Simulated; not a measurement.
# CaMg2Bi2: a relaxation, part 2 of 2

Aim: relax the cell and atoms of CaMg2Bi2.

DFT PBEsol, scalar-relativistic, plane waves, PAW. Earlier steps stand in the parts before.

## Step 3: The relaxation

Input file input.yaml:

```yaml
crystal:
  lattice:
    - [4.7236010404, 0.0, 0.0]
    - [-2.3618005202, 4.0907584983, 0.0]
    - [0.0, 0.0, 7.6512]
  atoms:
    - { symbol: Ca, position: [0.0, 0.0, 0.0] }
    - { symbol: Mg, position: [0.3333333333, 0.6666666667, 0.6301] }
    - { symbol: Mg, position: [0.6666666667, 0.3333333333, 0.3699] }
    - { symbol: Bi, position: [0.3333333333, 0.6666666667, 0.2413] }
    - { symbol: Bi, position: [0.6666666667, 0.3333333333, 0.7587] }
basis:
  ecutwfc: 420
kpoints:
  mp_grid: { grid: [12, 12, 6] }
hamiltonian:
  xc: pbesol
scf:
  occupations: { method: gaussian, width: 0.02 }
output:
  forces: true
  stress: true
  eigenvalues: true
  write_density: true
  write_potential: true
  elf: true
  volumetric_format: npy
relax:
  adjacent_minimum: "off"
  f_tol: 0.005
  max_steps: 80
  cell: { stress_tol: 0.05 }
```

Command:

```
dft run input.yaml --threads 4 --pin off --max-ram 9216MiB --backend cpu --events-out ev --progress --plain --runs-dir out
```

Output:

```text
Warning: RAYON_NUM_THREADS=4 ignored (pool sized by the plan → 4); use --threads N
Engine: dft, aarch64-unknown-linux-gnu
Pseudopotentials: kind: paw
Pseudopotential: Ca, paw, valence charge 10, recommended cutoff 420 eV (normal), Ca.paw
Pseudopotential: Mg, paw, valence charge 10, recommended cutoff 420 eV (normal), Mg.paw
Pseudopotential: Bi, paw, valence charge 15, recommended cutoff 420 eV (normal), Bi.paw
Functional definition: PBEsol
  exchange = pbesol_x
  correlation = pbesol_c
Crystal: 5 atoms, lattice volume = 147.845 Å³
Basis set: ecut = 420 eV, 2875 PW (Γ), exchange–correlation on 64×64×108 points (8 copies of the dense FFT grid, shifted against one another)
Bands: 36, of which v1, the nominal top of the filled ones, is band 30 counted from 1 (29 counted from 0)
Symmetry: 12 space group operations
Space group: P-3m1 (ITA 164), of the structure as read, at distance tolerance 5.3e-5 Å
k-points: 100 of 864
Non-local potential: Ca, projectors of the file, l = 0: 3, l = 1: 2, l = 2: 2
Non-local potential: Mg, projectors of the file, l = 0: 3, l = 1: 2, l = 2: 1
Non-local potential: Bi, projectors of the file, l = 0: 2, l = 1: 2, l = 2: 2, l = 3: 2
PAW form: soft (Blöchl's): semilocal exchange-correlation on the pseudo side does not see the compensation charge
PAW frozen core: Ca, regenerated for the run's functional, and the local potential with it (the file was generated under x = pbe(κ = 0.804, μ = 0.2195149727645171), c = pbe(β = 0.06672455060314922))
PAW frozen core: Mg, regenerated for the run's functional, and the local potential with it (the file was generated under x = pbe(κ = 0.804, μ = 0.2195149727645171), c = pbe(β = 0.06672455060314922))
PAW frozen core: Bi, regenerated for the run's functional, and the local potential with it (the file was generated under x = pbe(κ = 0.804, μ = 0.2195149727645171), c = pbe(β = 0.06672455060314922))
PAW one-centre angular grid: Ca, 110 points (default); XC on 64 Gauss nodes
PAW one-centre angular grid: Mg, 110 points (default); XC on 64 Gauss nodes
PAW one-centre angular grid: Bi, 590 points (default); XC on 64 Gauss nodes
Initial density: superposition of atomic densities (neutral atoms: chi_scale 0, normalization atom), corrected by the library's trained network
Initial wavefunctions: pseudopotential atomic-orbital guess
Functional: x = pbesol(κ = 0.804, μ = 0.12345679012345678), c = pbesol(β = 0.046)
SCF iter   1: F=—  HF=-30104.710385 eV  |F-HF|=—  |Δ(HF+E_count)|=         —  Δρ=2.80e-3  dr2=1.76e-2  ethr=1.77e-3  ⟨swp⟩=10.1  Hψ=19516  notcnv=0
preconditioner: auto → Resta (q_TF=auto, 2.348 Å⁻¹)  ε∞=4.2  [insulator: Δε(μ)=0.507 eV  Ē_g=6.840 eV  σ=0.020 eV  W_gap=1.00  n_scr=34 (ndim 8)  ℏωp=12.2 eV  f_vac=0.023  D(μ)=0.00/eV (n_scr^D=0)  ε∞_Penn≈4.2]
SCF iter   2: F=—  HF=-30104.707937 eV  |F-HF|=—  |Δ(HF+E_count)|=   2.45e-3  Δρ=1.55e-3  dr2=7.00e-3  ethr=2.94e-5  ⟨swp⟩=3.0  Hψ=6817  notcnv=0  defer=164
SCF iter   3: F=—  HF=-30104.706917 eV  |F-HF|=—  |Δ(HF+E_count)|=   1.02e-3  Δρ=4.40e-4  dr2=1.10e-3  ethr=1.17e-5  ⟨swp⟩=2.0  Hψ=4732  notcnv=0  defer=164
SCF iter   4: F=—  HF=-30104.706806 eV  |F-HF|=—  |Δ(HF+E_count)|=   1.11e-4  Δρ=1.65e-4  dr2=8.83e-5  ethr=1.83e-6  ⟨swp⟩=2.1  Hψ=4625  notcnv=0  defer=164
SCF iter   5: F=—  HF=-30104.706815 eV  |F-HF|=—  |Δ(HF+E_count)|=   9.79e-6  Δρ=4.37e-5  dr2=5.69e-6  ethr=1.47e-7  ⟨swp⟩=2.0  Hψ=4160  notcnv=0  defer=164
SCF iter   6: F=—  HF=-30104.706818 eV  |F-HF|=—  |Δ(HF+E_count)|=   3.10e-6  Δρ=1.32e-5  dr2=4.12e-7  ethr=9.49e-9  ⟨swp⟩=2.0  Hψ=5112  notcnv=0  defer=164
SCF iter   7: F=-30104.706819 eV  HF=-30104.706819 eV  |F-HF|=2.39e-9  |Δ(HF+E_count)|=   2.55e-7  Δρ=4.01e-6  dr2=4.51e-8  ethr=1.67e-10  ⟨swp⟩=15.0  Hψ=29764  notcnv=0
SCF 1 converged in 7 iterations: F = -30104.706819 eV  dr2 = 4.51e-8
relax step   1: F+E_penalty+E_count = -30104.70681874 eV  Δ(F+E_penalty+E_count) = +0.000e0 eV  max|allowed force component| = 1.374e-1 eV/Å  Δτ_max = 0.0000 Å  P = +0.062 GPa  Ω = 147.845 Å³  (7 SCF iters, dr2 threshold 1.00e-7 eV, accepted)
Crystal: 5 atoms, lattice volume = 147.628 Å³
Basis set: ecut = 420 eV, 2863 PW (Γ), exchange–correlation on 64×64×108 points (8 copies of the dense FFT grid, shifted against one another)
Initial density: handed on by an earlier stage of this run
Initial wavefunctions: those handed on with the density
iter 1 solved again at ethr=8.45e-6 eV; its pass at ethr=3.10e-3 eV (dr2=5.07e-3 eV) is discarded
SCF iter   1: F=—  HF=-30104.713024 eV  |F-HF|=—  |Δ(HF+E_count)|=         —  Δρ=1.85e-3  dr2=5.26e-3  ethr=8.45e-6  ⟨swp⟩=2.7  Hψ=20841  notcnv=0
preconditioner: auto → Resta (q_TF=auto, 2.348 Å⁻¹)  ε∞=4.2  [insulator: Δε(μ)=0.514 eV  Ē_g=6.829 eV  σ=0.020 eV  W_gap=1.00  n_scr=34 (ndim 8)  ℏωp=12.2 eV  f_vac=0.020  D(μ)=0.00/eV (n_scr^D=0)  ε∞_Penn≈4.2]
SCF iter   2: F=—  HF=-30104.711414 eV  |F-HF|=—  |Δ(HF+E_count)|=   1.61e-3  Δρ=8.28e-4  dr2=9.16e-4  ethr=8.45e-6  ⟨swp⟩=2.0  Hψ=6001  notcnv=0
SCF iter   3: F=—  HF=-30104.711118 eV  |F-HF|=—  |Δ(HF+E_count)|=   2.97e-4  Δρ=1.67e-4  dr2=3.06e-5  ethr=1.53e-6  ⟨swp⟩=2.0  Hψ=5452  notcnv=0
SCF iter   4: F=—  HF=-30104.711112 eV  |F-HF|=—  |Δ(HF+E_count)|=   5.89e-6  Δρ=3.72e-5  dr2=3.08e-6  ethr=5.09e-8  ⟨swp⟩=2.1  Hψ=5328  notcnv=0
SCF iter   5: F=-30104.711112 eV  HF=-30104.711112 eV  |F-HF|=1.58e-8  |Δ(HF+E_count)|=   1.16e-7  Δρ=9.45e-6  dr2=3.21e-7  ethr=8.33e-10  ⟨swp⟩=13.0  Hψ=34192  notcnv=0
SCF 2 converged in 5 iterations: F = -30104.711112 eV  dr2 = 3.21e-7
  Residual-converged pass: ⟨swp⟩=1.0  Hψ=4003  notcnv=0  max |occ|·‖R‖ = 7.0e-9 eV (tolerance 1.0e-8 eV)  dr2=3.21e-7  dr2_onsite=1.65e-8  max |Δocc| = 4.4e-85
relax step   2: F+E_penalty+E_count = -30104.71111176 eV  Δ(F+E_penalty+E_count) = -4.293e-3 eV  max|allowed force component| = 7.957e-2 eV/Å  Δτ_max = 0.0453 Å  P = -0.086 GPa  Ω = 147.628 Å³  energy of the carried Pulay correction = +1.552e-5 eV  (5 SCF iters, dr2 threshold 5.00e-7 eV, accepted)
Crystal: 5 atoms, lattice volume = 147.560 Å³
iter 1 solved again at ethr=6.06e-7 eV; its pass at ethr=3.10e-3 eV (dr2=3.64e-4 eV) is discarded
SCF iter   1: F=—  HF=-30104.712445 eV  |F-HF|=—  |Δ(HF+E_count)|=         —  Δρ=5.17e-4  dr2=3.89e-4  ethr=6.06e-7  ⟨swp⟩=3.2  Hψ=17747  notcnv=0
preconditioner: auto → Resta (q_TF=auto, 2.348 Å⁻¹)  ε∞=4.2  [insulator: Δε(μ)=0.522 eV  Ē_g=6.853 eV  σ=0.020 eV  W_gap=1.00  n_scr=34 (ndim 8)  ℏωp=12.2 eV  f_vac=0.019  D(μ)=0.00/eV (n_scr^D=0)  ε∞_Penn≈4.2]
SCF iter   2: F=—  HF=-30104.712316 eV  |F-HF|=—  |Δ(HF+E_count)|=   1.29e-4  Δρ=2.39e-4  dr2=7.62e-5  ethr=6.06e-7  ⟨swp⟩=2.0  Hψ=5345  notcnv=0
SCF iter   3: F=—  HF=-30104.712291 eV  |F-HF|=—  |Δ(HF+E_count)|=   2.48e-5  Δρ=4.39e-5  dr2=2.55e-6  ethr=1.27e-7  ⟨swp⟩=2.0  Hψ=5397  notcnv=0
SCF iter   4: F=-30104.712291 eV  HF=-30104.712291 eV  |F-HF|=6.42e-8  |Δ(HF+E_count)|=   2.10e-7  Δρ=1.11e-5  dr2=3.02e-7  ethr=6.60e-10  ⟨swp⟩=12.3  Hψ=31523  notcnv=0
SCF 3 converged in 4 iterations: F = -30104.712291 eV  dr2 = 3.02e-7
relax step   3: F+E_penalty+E_count = -30104.71229070 eV  Δ(F+E_penalty+E_count) = -1.179e-3 eV  max|allowed force component| = 8.371e-3 eV/Å  Δτ_max = 0.0130 Å  P = -0.015 GPa  Ω = 147.560 Å³  energy of the carried Pulay correction = +2.043e-5 eV  (4 SCF iters, dr2 threshold 3.96e-7 eV, accepted)
Crystal: 5 atoms, lattice volume = 147.508 Å³
iter 1 solved again at ethr=9.84e-9 eV; its pass at ethr=3.10e-3 eV (dr2=5.90e-6 eV) is discarded
SCF iter   1: F=—  HF=-30104.712335 eV  |F-HF|=—  |Δ(HF+E_count)|=         —  Δρ=5.65e-5  dr2=7.39e-6  ethr=9.84e-9  ⟨swp⟩=3.0  Hψ=19000  notcnv=0
preconditioner: auto → Resta (q_TF=auto, 2.348 Å⁻¹)  ε∞=4.2  [insulator: Δε(μ)=0.519 eV  Ē_g=6.851 eV  σ=0.020 eV  W_gap=1.00  n_scr=34 (ndim 8)  ℏωp=12.2 eV  f_vac=0.019  D(μ)=0.00/eV (n_scr^D=0)  ε∞_Penn≈4.2]
SCF iter   2: F=—  HF=-30104.712322 eV  |F-HF|=—  |Δ(HF+E_count)|=   1.35e-5  Δρ=3.00e-5  dr2=1.84e-6  ethr=9.84e-9  ⟨swp⟩=2.0  Hψ=4102  notcnv=0
SCF iter   3: F=—  HF=-30104.712321 eV  |F-HF|=—  |Δ(HF+E_count)|=   5.15e-7  Δρ=5.92e-6  dr2=1.13e-7  ethr=3.07e-9  ⟨swp⟩=2.0  Hψ=6379  notcnv=0
SCF iter   4: F=—  HF=-30104.712321 eV  |F-HF|=—  |Δ(HF+E_count)|=   7.60e-9  Δρ=1.81e-6  dr2=1.34e-8  ethr=1.88e-10  ⟨swp⟩=2.0  Hψ=5810  notcnv=0
SCF iter   5: F=-30104.712321 eV  HF=-30104.712321 eV  |F-HF|=4.04e-10  |Δ(HF+E_count)|=   2.66e-9  Δρ=5.22e-7  dr2=8.81e-10  ethr=1.09e-11  ⟨swp⟩=8.0  Hψ=21095  notcnv=0
SCF 4 converged in 5 iterations: F = -30104.712321 eV  dr2 = 8.81e-10
relax step   4: F+E_penalty+E_count = -30104.71232115 eV  Δ(F+E_penalty+E_count) = -3.045e-5 eV  max|allowed force component| = 1.686e-3 eV/Å  Δτ_max = 0.0013 Å  P = -0.000 GPa  Ω = 147.508 Å³  energy of the carried Pulay correction = +2.414e-5 eV  (5 SCF iters, dr2 threshold 6.55e-9 eV, accepted)
Initial wavefunctions: pseudopotential atomic-orbital guess (no wavefunctions were taken with the density)
iter 1 solved again at ethr=6.32e-7 eV; its pass at ethr=3.10e-3 eV (dr2=3.79e-4 eV) is discarded
SCF iter   1: F=—  HF=-30104.712279 eV  |F-HF|=—  |Δ(HF+E_count)|=         —  Δρ=3.14e-5  dr2=3.98e-8  ethr=6.32e-7  ⟨swp⟩=3.0  Hψ=28385  notcnv=0
eigensolver tolerance schedule: the retry pair's looser diagonalisation over-reported the residual by 9527.76 of it (diagonalisation noise at an unbounded share of the residual, at the tolerance the schedule requests for it); recorded, not acted on — ethr = c·dr2/N_el stays at c = 1.0e-1
preconditioner: auto → Resta (q_TF=auto, 2.348 Å⁻¹)  ε∞=4.2  [insulator: Δε(μ)=0.518 eV  Ē_g=6.851 eV  σ=0.020 eV  W_gap=1.00  n_scr=34 (ndim 8)  ℏωp=12.2 eV  f_vac=0.019  D(μ)=0.00/eV (n_scr^D=0)  ε∞_Penn≈4.2]
SCF iter   2: F=—  HF=-30104.712296 eV  |F-HF|=—  |Δ(HF+E_count)|=   1.69e-5  Δρ=1.59e-5  dr2=1.04e-8  ethr=6.63e-11  ⟨swp⟩=3.8  Hψ=9770  notcnv=0
SCF iter   3: F=—  HF=-30104.712297 eV  |F-HF|=—  |Δ(HF+E_count)|=   1.25e-6  Δρ=4.82e-6  dr2=1.03e-9  ethr=1.74e-11  ⟨swp⟩=2.4  Hψ=5423  notcnv=0
SCF iter   4: F=—  HF=-30104.712298 eV  |F-HF|=—  |Δ(HF+E_count)|=   1.27e-7  Δρ=2.38e-7  dr2=9.09e-11  ethr=1.72e-12  ⟨swp⟩=1.9  Hψ=3859  notcnv=0
SCF iter   5: F=-30104.712298 eV  HF=-30104.712298 eV  |F-HF|=0.00e0  |Δ(HF+E_count)|=  1.09e-11  Δρ=6.18e-8  dr2=7.95e-12  ethr=1.00e-12  ⟨swp⟩=7.1  Hψ=18095  notcnv=0
SCF 5 converged in 5 iterations: F = -30104.712298 eV  dr2 = 7.95e-12
relax step   5: F+E_penalty+E_count = -30104.71229761 eV  Δ(F+E_penalty+E_count) = +2.354e-5 eV  max|allowed force component| = 1.679e-3 eV/Å  Δτ_max = 0.0000 Å  P = -0.000 GPa  Ω = 147.508 Å³  stress off target by 5.79e-3 GPa  SCF on the basis re-selected at this cell (its energy is not comparable with the rows above)  (5 SCF iters)
basis re-selected at this cell: Δ(F+E_penalty+E_count) = +2.354e-5 eV, ΔP = +0.000 GPa vs the last step (what re-selecting the basis moved, of the pressure what is left beyond the Pulay correction that the steps carried, after the strain that the cell walked since its last selection, with what the two solves' SCF thresholds leave and, on support functions, any second-order correction that the steps lacked; it is no measure of the basis error at this ecutwfc). This SCF's stress stands 5.79e-3 GPa from its target on what of the cell is left free (relax.cell.stress_tol is 5.00e-2 GPa) and its largest allowed force component is 1.68e-3 eV/Å (relax.f_tol is 5.00e-3 eV/Å): within both
SCF converged after 5 iterations
Free energy (F): -30104.712298 eV
Harris-Foulkes:  -30104.712298 eV  (|F-HF|=0.00e0)
Internal energy: -30104.712298 eV  (E = F + TS)
E sigma→0 (E₀):  -30104.712298 eV
Fermi energy:    7.978985 eV
--- Per-component energies (eV) ---
  E_band       = -1083.696972
  E_kinetic    = 1038.504510
  E_local      = -7356.872902  (includes V_loc(G=0)·N_el)
  E_nonlocal   = 1375.161789
  E_hartree    = 2543.128800
  E_xc         = -492.571948
  E_vxc        = -532.093030  (∫ρ·V_xc dr)
  E_paw        = -22420.047676  (= ΣΔE_a)
  E_vpaw       = -694.653902  (= ΣTr[D̂ρ^β])
  E_aug_tail   = -0.000945  (compensation charges beyond the density's cutoff)
  E_ewald      = -4792.429949
  E_core_change = 0.416023  (= ΣΔE_core)
  E_smearing   = -0.000000  (= −TS)
  E_closure    = 0.000000  (closes the sum)
  Σ components = -30104.712298   (vs F -30104.712298, Δ=0.00e0)
--- Forces (eV/Å), atoms counted from 1 ---
  atom   1  Ca     0.00000000     0.00000000     0.00000000
  atom   2  Mg    -0.00000000    -0.00000000    -0.00167945
  atom   3  Mg     0.00000000     0.00000000     0.00167945
  atom   4  Bi     0.00000000    -0.00000000    -0.00028777
  atom   5  Bi     0.00000000     0.00000000     0.00028777
  max |Σ_I F_I| component: 9.25e-18 eV/Å
--- Stress (GPa, compression-positive) ---
        0.002726      -0.000000       0.000000
       -0.000000       0.002726       0.000000
        0.000000       0.000000      -0.005786
  P = ⅓ Tr σ = -0.0001 GPa (-0.001 kbar)
--- Band table (eV; the first three rows and the last of 100) ---
  k-point 0: bands = ["-68.2779", "-68.2773", "-35.2219", "-35.2219", "-35.2185", "-35.2181", "-35.2181", "-35.2147", "-33.6513", "-14.7813", "-14.7813", "-14.7647", "-14.2965", "-14.2965", "-14.2769", "-14.2694", "-14.2584", "-14.2584", "-14.2558", "-14.2558", "-14.2462", "-14.2462", "-3.4718", "-2.7386", "3.3194", "6.4390", "6.4390", "7.5999", "7.5999", "7.7199", "8.2381", "8.6066", "9.8510", "10.0282", "10.0282", "10.6221"]
  k-point 1: bands = ["-68.2779", "-68.2773", "-35.2219", "-35.2219", "-35.2185", "-35.2181", "-35.2181", "-35.2147", "-33.6513", "-14.7813", "-14.7813", "-14.7647", "-14.2960", "-14.2960", "-14.2768", "-14.2695", "-14.2584", "-14.2584", "-14.2556", "-14.2556", "-14.2467", "-14.2467", "-3.4308", "-2.7986", "3.4881", "6.4876", "6.4876", "6.8470", "7.4955", "7.4955", "8.5763", "8.9992", "9.9983", "9.9983", "10.0769", "10.7259"]
  k-point 2: bands = ["-68.2779", "-68.2773", "-35.2219", "-35.2219", "-35.2185", "-35.2181", "-35.2181", "-35.2147", "-33.6513", "-14.7814", "-14.7814", "-14.7647", "-14.2950", "-14.2950", "-14.2766", "-14.2697", "-14.2584", "-14.2584", "-14.2554", "-14.2554", "-14.2479", "-14.2479", "-3.3143", "-2.9522", "3.9506", "5.8236", "6.6195", "6.6195", "7.2632", "7.2632", "8.6743", "9.3068", "9.9179", "9.9179", "10.8233", "11.0889"]
  k-point 99: bands = ["-68.2776", "-68.2776", "-35.2225", "-35.2214", "-35.2214", "-35.2176", "-35.2152", "-35.2152", "-33.6506", "-14.7871", "-14.7741", "-14.7741", "-14.2933", "-14.2795", "-14.2795", "-14.2724", "-14.2724", "-14.2562", "-14.2561", "-14.2531", "-14.2471", "-14.2471", "-2.6491", "-2.6491", "3.7719", "3.7719", "4.7986", "4.8469", "6.4524", "6.4524", "9.3578", "9.3578", "10.4632", "10.6961", "11.2310", "11.2310"]
--- Relaxed structure (4 steps of the walk, 4 accepted, 1 SCFs on fresh bases) ---
  F+E_penalty+E_count = -30104.71229761 eV   max|allowed force component| = 1.679e-3 eV/Å   (the final SCF, on the basis selected at the relaxed cell)
  cell:  # Å, volume = 147.5082 Å³
    - [4.734194733376798, 9.1757918828072e-34, -2.722365037583344e-18]
    - [-2.367097366688399, 4.0999329055668055, 1.3611825187916713e-18]
    - [-4.409635614329472e-18, -1.4862774873137521e-33, 7.599643334521235]
  atoms:
    - { symbol: Ca, position: [3.219963302414712e-36, 8.337086984213282e-37, -2.897817305224548e-70] }
    - { symbol: Mg, position: [0.33333333333333326, 0.6666666666666665, 0.6289477252758321] }
    - { symbol: Mg, position: [0.6666666666666666, 0.33333333333333326, 0.3710522747241681] }
    - { symbol: Bi, position: [0.33333333333333326, 0.6666666666666665, 0.23712890018116242] }
    - { symbol: Bi, position: [0.6666666666666666, 0.33333333333333326, 0.7628710998188374] }
```

Run time: 40 s. Hardware: 4 threads of Arm Neoverse V2, shared host; peak memory 0.72 GiB.

Step by step:

| step | E - E(step 1) (eV/cell) | largest force component (eV/Å) | pressure (GPa) | volume (Å³) |
| --- | --- | --- | --- | --- |
| 1 | 0.0000 | 0.1374 | 0.06 | 147.84 |
| 2 | -0.0043 | 0.0796 | -0.09 | 147.63 |
| 3 | -0.0055 | 0.0084 | -0.02 | 147.56 |
| 4 | -0.0055 | 0.0017 | 0.00 | 147.51 |
| 5 | -0.0055 | 0.0017 | 0.00 | 147.51 |

Step 1 is the start. Step 5 repeats the geometry before it on a plane-wave basis chosen anew for that cell, so its energy need not be comparable with the rows above.

|  | before | after | change |
| --- | --- | --- | --- |
| a (Å) | 4.724 | 4.734 | +0.2 % |
| b (Å) | 4.724 | 4.734 | +0.2 % |
| c (Å) | 7.651 | 7.600 | -0.7 % |
| volume (Å³/atom) | 29.57 | 29.50 | -0.2 % |
| shortest distance (Å) | 2.899 | 2.917 | +0.6 % |
| space group (0.01 Å) | P-3m1 | P-3m1 | same |

The run keeps the 12 symmetry operations of the start, so it could not have lowered the symmetry.

Density in a lattice plane of the grid's cell (edges 4.73 and 7.60 Å, at 0.333 of the third edge), which holds Mg and Bi.

Ten even steps from '0' (0.03 e/Å³) to '9' (21.28 e/Å³):
```
00000000000000
00000000000000
00000000011000
00000000232100
00000000233100
00000000122100
00000000000000
00000000000000
00000000000000
00000000000000
00000000000000
00000000287000
00000000297100
00000000011000
00000000000000
00000000000000
00000000000000
00000000000000
00000000000000
00000000000000
```
Columns run along the first of these edges and rows up along the second, over one cell in 14 and 20 even steps from the bottom left corner. Atoms in the plane (fractional): Mg at (0.67, 0.37), Bi at (0.67, 0.76).

ELF in the same plane.

Ten even steps from ' ' (0.03) to '@' (0.62):
```
..        ::++%%%%%%%%%%##==
==..    ::**@@%%########@@%%
%%==..::++%%%%##**++++**##@@
@@**----##@@##**::....==##%%
@@**====%%@@##**..::..--**%%
@@**--==##@@##**==::::++**%%
%%++::--**@@%%##********##@@
**--..::==##@@@@%%####%%@@%%
==::..::--++##@@@@@@@@@@%%**
----::::--======..  ..::====
============::  ::++==..  --
********##**....**==++++  --
%%%%####%%%%::..**====++  ++
@@%%%%%%@@@@**  --++++....##
@@%%%%%%@@@@%%--        ++@@
@@@@@@@@@@@@##++::....--**%%
%%%%@@@@%%##++--::....::==**
==++++++++==--....    ..::--
............................
            ..--++++++==--..
```
Columns run along the first of these edges and rows up along the second, over one cell in 14 and 20 even steps from the bottom left corner. Atoms in the plane (fractional): Mg at (0.67, 0.37), Bi at (0.67, 0.76).

Both are smooth fields of the valence electrons: close to the nuclei they are not physical.

Outside the cores ELF peaks at 0.67 on the Mg–Bi line, 1.5 Å from Mg; 0.59 on the Bi–Ca line, 1.4 Å from Bi; 0.59 beside Bi, off the lines to its neighbours, 1.5 Å from Bi.

## Step 4: What came out

What follows sums up all 2 parts.

| quantity | value |
| --- | --- |
| relaxed cell | a = 4.734 Å, b = 4.734 Å, c = 7.600 Å, α = 90.00°, β = 90.00°, γ = 120.00° |
| space group (0.01 Å) | P-3m1 (No. 164) |
| volume | 29.50 Å³/atom |
| formation energy (elements from runs with the same settings, not shown) | -0.58 eV/atom |
| gap on the mesh | 0.52 eV |

What this shows: Relaxation left the volume within 0.5 % of the start. Measured lattice constant a of CaMg2Bi2: 4.7326 Å (300 K; powder; “Thermoelectric transport properties of CaMg2Bi2, EuMg2Bi2, and YbMg2Bi2”, 2012, arxiv:1201.2561). This calculation gives 4.734 Å (0.0 %). A measured lattice constant c of CaMg2Bi2 is 7.678 Å (300 K; powder; “Thermoelectric transport properties of CaMg2Bi2, EuMg2Bi2, and YbMg2Bi2”, 2012, arxiv:1201.2561); the calculated 7.600 Å misses it by -1.0 %. That is the cell relaxed with PBEsol, without thermal expansion or zero-point motion. Spin-orbit coupling is left out, which matters for the bands of Bi.

The gaps are Kohn-Sham values of a semilocal functional, not quasiparticle or optical gaps. Such gaps usually fall short of the measured ones; spin-orbit coupling, left out here, narrows gaps with Bi, so the two errors partly cancel.
